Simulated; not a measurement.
Wires are cut from relaxed bulk YZn (Pm-3m, 22.92 Å³/atom, gap on the mesh 0.00 eV); atoms and period are relaxed, and energies count from that bulk.

All numbers below come from an electronic-structure code, DFT PBE, scalar-relativistic, plane waves, PAW.

Cutoff 420 eV, Gaussian smearing of 0.05 eV, energies at zero smearing, symmetry of each start kept, no spin polarisation.

```tsv
start	atoms	k mesh	excess energy (eV per host atom)	line energy (eV/Å)	period (Å)	gap on the mesh (eV)
[110] wire, 8 host atoms a period*	8	1×1×7	0.919	1.759	4.181	0.10
[110] wire, 14 host atoms a period	14	1×1×7	0.763	2.262	4.719	0
```

* ends far from its start.

An odd mesh misses points on the zone edge, so a gap read on it can be too wide.

Gaps under about 0.2 eV rest on few k points and may close between them. Each run keeps its start's symmetry and one magnetic start, so lower states can exist.

Cost: 2 runs of about 19 core-minutes in all, on AMD EPYC 7R43 (Zen 3) (shared hosts).